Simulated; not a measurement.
# InTe (Fm-3m): from the first guess to the electronic structure

What volume does InTe (Fm-3m) take, and is it a metal or an insulator at this level? The pressure is brought towards zero step by step, and the electronic structure follows.

Method: DFT PBE, scalar-relativistic, plane waves, PAW.

2 further runs of the same task are left out: 1 that didn't finish, 1 set aside as unsound or not needed.

## Step 1: The structure to begin with

The structure is cubic, space group Fm-3m (No. 225). Conventional cell: a = 5.789 Å, b = 5.789 Å, c = 5.789 Å, α = 90.00°, β = 90.00°, γ = 90.00°. Around In (site symmetry m-3m) lie 6 Te at 2.89 Å. Around Te (site symmetry m-3m) lie 6 In at 2.89 Å.

As a file:

```
CELL_PARAMETERS angstrom
0.00000 2.89458 2.89458
2.89458 0.00000 2.89458
2.89458 2.89458 0.00000
ATOMIC_POSITIONS crystal
In 0.00000 0.00000 0.00000
Te 0.50000 0.50000 0.50000
```

## Step 2: The first run

File input.yaml:

```yaml
crystal:
  lattice:
    - [0.0, 2.894584788, 2.894584788]
    - [2.894584788, 0.0, 2.894584788]
    - [2.894584788, 2.894584788, 0.0]
  atoms:
    - { symbol: In, position: [0.0, 0.0, 0.0] }
    - { symbol: Te, position: [0.5, 0.5, 0.5] }
basis:
  ecutwfc: 420
  ecutrho_ratio: 4
kpoints:
  mp_grid: { grid: [10, 10, 10] }
hamiltonian:
  xc: pbe
scf:
  occupations: { method: gaussian, width: 0.05 }
output:
  forces: true
  stress: true
  eigenvalues: true
```

The run is started by

```
dft run input.yaml --threads 4 --pin off --max-ram 7168MiB --backend cpu --events-out ev --progress --plain --runs-dir out
```

The log of the run, shortened:

```text
Warning: RAYON_NUM_THREADS=4 ignored (pool sized by the plan → 4); use --threads N
[...]
Pseudopotentials: kind: paw
Pseudopotential: In, paw, valence charge 13, recommended cutoff 420 eV (normal), In.paw
Pseudopotential: Te, paw, valence charge 16, recommended cutoff 420 eV (normal), Te.paw
Functional definition: PBE
[...]
Crystal: 2 atoms, lattice volume = 48.505 Å³
Basis set: ecut = 420 eV, 941 PW (Γ), exchange–correlation on 60×60×60 points (8 copies of the dense FFT grid, shifted against one another)
Bands: 19, of which v1, the nominal top of the filled ones, is band 15 counted from 1 (14 counted from 0)
Symmetry: 48 space group operations
Space group: Fm-3m (ITA 225), of the structure as read, at distance tolerance 3.6e-5 Å
k-points: 47 of 1000
[...]
SCF iter   1: F=—  HF=-12577.794165 eV  |F-HF|=—  |Δ(HF+E_count)|=         —  Δρ=1.33e-3  dr2=5.53e-4  ethr=1.77e-3  ⟨swp⟩=6.0  Hψ=4579  notcnv=0
[...]
SCF iter   7: F=-12577.792774 eV  HF=-12577.792774 eV  |F-HF|=1.09e-11  |Δ(HF+E_count)|=   8.00e-8  Δρ=5.58e-7  dr2=1.23e-10  ethr=3.45e-10  ⟨swp⟩=6.2  Hψ=3973  notcnv=0
[...]
SCF converged after 7 iterations
Free energy (F): -12577.792774 eV
[...]
E sigma→0 (E₀):  -12577.792562 eV
Entropy (-TS):   -0.000424 eV (-0.212 meV/atom)
Fermi energy:    13.283021 eV
[...]
--- Forces (eV/Å), atoms counted from 1 ---
  atom   1  In    -0.00000000    -0.00000000    -0.00000000
  atom   2  Te     0.00000000    -0.00000000     0.00000000
[...]
--- Stress (GPa, compression-positive) ---
       18.471643       0.000000       0.000000
       -0.000000      18.471643       0.000000
       -0.000000       0.000000      18.471643
  P = ⅓ Tr σ = 18.4716 GPa (184.716 kbar)
--- Band table (eV; the first three rows and the last of 47) ---
  k-point 0: bands = ["-24.4311", "-24.4311", "-24.4215", "-24.4215", "-24.4215", "-2.0317", "-2.0317", "-1.9938", "-1.9938", "-1.9938", "-1.0298", "11.0635", "11.0635", "11.0635", "11.8491", "18.4746", "18.4746", "18.4746", "18.8334"]
[...]
```

It took 0.75 s on 4 threads of Arm Neoverse V2, shared host; peak memory 0.36 GiB.

In short: volume 24.253 Å³/atom, pressure 18.47 GPa, no gap.

## Step 3: Next volume: 27.163 Å³/atom

input.yaml: that of step 2 with these lines changed.

```diff
@@ -2,5 +2,5 @@
   lattice:
-    - [0.0, 2.894584788, 2.894584788]
-    - [2.894584788, 0.0, 2.894584788]
-    - [2.894584788, 2.894584788, 0.0]
+    - [0.0, 3.0060228878, 3.0060228878]
+    - [3.0060228878, 0.0, 3.0060228878]
+    - [3.0060228878, 3.0060228878, 0.0]
   atoms:
```

The run is started by

```
dft run input.yaml --threads 4 --pin off --max-ram 7168MiB --backend cpu --events-out ev --progress --plain --runs-dir out
```

The log of the run, shortened:

```text
Warning: RAYON_NUM_THREADS=4 ignored (pool sized by the plan → 4); use --threads N
[...]
Pseudopotentials: kind: paw
Pseudopotential: In, paw, valence charge 13, recommended cutoff 420 eV (normal), In.paw
Pseudopotential: Te, paw, valence charge 16, recommended cutoff 420 eV (normal), Te.paw
Functional definition: PBE
[...]
Crystal: 2 atoms, lattice volume = 54.326 Å³
Basis set: ecut = 420 eV, 1067 PW (Γ), exchange–correlation on 60×60×60 points (8 copies of the dense FFT grid, shifted against one another)
Bands: 19, of which v1, the nominal top of the filled ones, is band 15 counted from 1 (14 counted from 0)
Symmetry: 48 space group operations
Space group: Fm-3m (ITA 225), of the structure as read, at distance tolerance 3.8e-5 Å
k-points: 47 of 1000
[...]
SCF iter   1: F=—  HF=-12578.246177 eV  |F-HF|=—  |Δ(HF+E_count)|=         —  Δρ=1.18e-3  dr2=5.42e-4  ethr=1.77e-3  ⟨swp⟩=6.1  Hψ=4637  notcnv=0
[...]
SCF iter   6: F=-12578.244987 eV  HF=-12578.244987 eV  |F-HF|=4.29e-8  |Δ(HF+E_count)|=   1.04e-7  Δρ=9.40e-6  dr2=3.75e-8  ethr=3.45e-10  ⟨swp⟩=7.1  Hψ=4313  notcnv=0
[...]
SCF converged after 6 iterations
Free energy (F): -12578.244987 eV
[...]
E sigma→0 (E₀):  -12578.244653 eV
Entropy (-TS):   -0.000667 eV (-0.333 meV/atom)
Fermi energy:    11.128496 eV
[...]
--- Forces (eV/Å), atoms counted from 1 ---
  atom   1  In    -0.00000000     0.00000000     0.00000000
  atom   2  Te     0.00000000    -0.00000000     0.00000000
[...]
--- Stress (GPa, compression-positive) ---
        7.509842       0.000000      -0.000000
        0.000000       7.509842      -0.000000
        0.000000       0.000000       7.509842
  P = ⅓ Tr σ = 7.5098 GPa (75.098 kbar)
--- Band table (eV; the first three rows and the last of 47) ---
  k-point 0: bands = ["-26.1331", "-26.1331", "-26.1281", "-26.1281", "-26.1281", "-3.7645", "-3.7645", "-3.7366", "-3.7366", "-3.7366", "-2.0848", "9.2111", "9.3001", "9.3001", "9.3001", "16.5789", "16.5789", "16.5789", "16.5828"]
[...]
```

Wall time 0.75 s (4 threads of Arm Neoverse V2, shared host); peak memory 0.37 GiB.

In short: volume 27.163 Å³/atom, pressure 7.51 GPa, metallic.

## Step 4: Volume 30.422 Å³/atom

input.yaml: that of step 3 with these lines changed.

```diff
@@ -2,5 +2,5 @@
   lattice:
-    - [0.0, 3.0060228878, 3.0060228878]
-    - [3.0060228878, 0.0, 3.0060228878]
-    - [3.0060228878, 3.0060228878, 0.0]
+    - [0.0, 3.121751223, 3.121751223]
+    - [3.121751223, 0.0, 3.121751223]
+    - [3.121751223, 3.121751223, 0.0]
   atoms:
```

The run is started by

```
dft run input.yaml --threads 4 --pin off --max-ram 7168MiB --backend cpu --events-out ev --progress --plain --runs-dir out
```

The log of the run, shortened:

```text
Warning: RAYON_NUM_THREADS=4 ignored (pool sized by the plan → 4); use --threads N
[...]
Pseudopotentials: kind: paw
Pseudopotential: In, paw, valence charge 13, recommended cutoff 420 eV (normal), In.paw
Pseudopotential: Te, paw, valence charge 16, recommended cutoff 420 eV (normal), Te.paw
Functional definition: PBE
[...]
Crystal: 2 atoms, lattice volume = 60.845 Å³
Basis set: ecut = 420 eV, 1243 PW (Γ), exchange–correlation on 60×60×60 points (8 copies of the dense FFT grid, shifted against one another)
Bands: 19, of which v1, the nominal top of the filled ones, is band 15 counted from 1 (14 counted from 0)
Symmetry: 48 space group operations
Space group: Fm-3m (ITA 225), of the structure as read, at distance tolerance 3.9e-5 Å
k-points: 47 of 1000
[...]
SCF iter   1: F=—  HF=-12578.400961 eV  |F-HF|=—  |Δ(HF+E_count)|=         —  Δρ=1.06e-3  dr2=9.77e-4  ethr=1.77e-3  ⟨swp⟩=6.2  Hψ=4686  notcnv=0
[...]
SCF iter   6: F=-12578.399426 eV  HF=-12578.399426 eV  |F-HF|=5.93e-8  |Δ(HF+E_count)|=   4.34e-7  Δρ=1.11e-5  dr2=5.86e-8  ethr=3.45e-10  ⟨swp⟩=5.0  Hψ=4546  notcnv=0
[...]
SCF converged after 6 iterations
Free energy (F): -12578.399426 eV
[...]
E sigma→0 (E₀):  -12578.398882 eV
Entropy (-TS):   -0.001088 eV (-0.544 meV/atom)
Fermi energy:    9.250814 eV
[...]
--- Forces (eV/Å), atoms counted from 1 ---
  atom   1  In    -0.00000000    -0.00000000    -0.00000000
  atom   2  Te     0.00000000    -0.00000000    -0.00000000
[...]
--- Stress (GPa, compression-positive) ---
        0.816768       0.000000       0.000000
       -0.000000       0.816768      -0.000000
        0.000000      -0.000000       0.816768
  P = ⅓ Tr σ = 0.8168 GPa (8.168 kbar)
--- Band table (eV; the first three rows and the last of 47) ---
  k-point 0: bands = ["-27.6561", "-27.6561", "-27.6540", "-27.6540", "-27.6540", "-5.3636", "-5.3636", "-5.3449", "-5.3449", "-5.3449", "-3.0601", "6.9169", "7.7347", "7.7347", "7.7347", "14.5209", "14.5209", "14.5209", "14.8989"]
[...]
```

Wall time 0.9 s (4 threads of Arm Neoverse V2, shared host); peak memory 0.38 GiB.

This gives: volume 30.422 Å³/atom, pressure 0.82 GPa, metallic.

## Step 5: Next volume: 31.000 Å³/atom

input.yaml: that of step 4 with these lines changed.

```diff
@@ -2,5 +2,5 @@
   lattice:
-    - [0.0, 3.121751223, 3.121751223]
-    - [3.121751223, 0.0, 3.121751223]
-    - [3.121751223, 3.121751223, 0.0]
+    - [0.0, 3.1413913789, 3.1413913789]
+    - [3.1413913789, 0.0, 3.1413913789]
+    - [3.1413913789, 3.1413913789, 0.0]
   atoms:
```

The run is started by

```
dft run input.yaml --threads 4 --pin off --max-ram 7168MiB --backend cpu --events-out ev --progress --plain --runs-dir out
```

The log of the run, shortened:

```text
Warning: RAYON_NUM_THREADS=4 ignored (pool sized by the plan → 4); use --threads N
[...]
Pseudopotentials: kind: paw
Pseudopotential: In, paw, valence charge 13, recommended cutoff 420 eV (normal), In.paw
Pseudopotential: Te, paw, valence charge 16, recommended cutoff 420 eV (normal), Te.paw
Functional definition: PBE
[...]
Crystal: 2 atoms, lattice volume = 62.001 Å³
Basis set: ecut = 420 eV, 1243 PW (Γ), exchange–correlation on 60×60×60 points (8 copies of the dense FFT grid, shifted against one another)
Bands: 19, of which v1, the nominal top of the filled ones, is band 15 counted from 1 (14 counted from 0)
Symmetry: 48 space group operations
Space group: Fm-3m (ITA 225), of the structure as read, at distance tolerance 4.0e-5 Å
k-points: 47 of 1000
[...]
SCF iter   1: F=—  HF=-12578.404121 eV  |F-HF|=—  |Δ(HF+E_count)|=         —  Δρ=1.08e-3  dr2=1.17e-3  ethr=1.77e-3  ⟨swp⟩=6.3  Hψ=4689  notcnv=0
[...]
SCF iter   6: F=-12578.402472 eV  HF=-12578.402472 eV  |F-HF|=2.27e-8  |Δ(HF+E_count)|=   7.61e-8  Δρ=7.33e-6  dr2=2.42e-8  ethr=3.45e-10  ⟨swp⟩=7.3  Hψ=4276  notcnv=0
[...]
SCF converged after 6 iterations
Free energy (F): -12578.402472 eV
[...]
E sigma→0 (E₀):  -12578.401798 eV
Entropy (-TS):   -0.001348 eV (-0.674 meV/atom)
Fermi energy:    8.961176 eV
[...]
--- Forces (eV/Å), atoms counted from 1 ---
  atom   1  In    -0.00000000     0.00000000    -0.00000000
  atom   2  Te     0.00000000    -0.00000000    -0.00000000
[...]
--- Stress (GPa, compression-positive) ---
        0.044970      -0.000000      -0.000000
       -0.000000       0.044970      -0.000000
       -0.000000       0.000000       0.044970
  P = ⅓ Tr σ = 0.0450 GPa (0.450 kbar)
--- Band table (eV; the first three rows and the last of 47) ---
  k-point 0: bands = ["-27.8902", "-27.8902", "-27.8884", "-27.8884", "-27.8884", "-5.6176", "-5.6176", "-5.6003", "-5.6003", "-5.6003", "-3.2141", "6.5668", "7.4934", "7.4934", "7.4934", "14.1972", "14.1972", "14.1972", "14.6379"]
[...]
```

Wall time 0.9 s (4 threads of Arm Neoverse V2, shared host); peak memory 0.38 GiB.

This gives: volume 31.000 Å³/atom, pressure 0.04 GPa, a metal on this mesh.

## Step 6: Pressure against volume so far

```
step  level      mesh  relaxed  volume (Å³/atom)  pressure (GPa)
   2    PBE  10×10×10  nothing            24.253           18.47
   3    PBE  10×10×10  nothing            27.163            7.51
   4    PBE  10×10×10  nothing            30.422            0.82
   5    PBE  10×10×10  nothing            31.000            0.04
```

How the cell compares, before and after:

| cell as typed | before | after | change |
| --- | --- | --- | --- |
| a (Å) | 4.094 | 4.443 | +8.5 % |
| b (Å) | 4.094 | 4.443 | +8.5 % |
| c (Å) | 4.094 | 4.443 | +8.5 % |
| volume (Å³/atom) | 24.253 | 31.000 | +27.8 % |
| shortest distance (Å) | 2.895 | 3.141 | +8.5 % |
| space group | Fm-3m | Fm-3m | same |

(Part 1 of 2 ends here.)
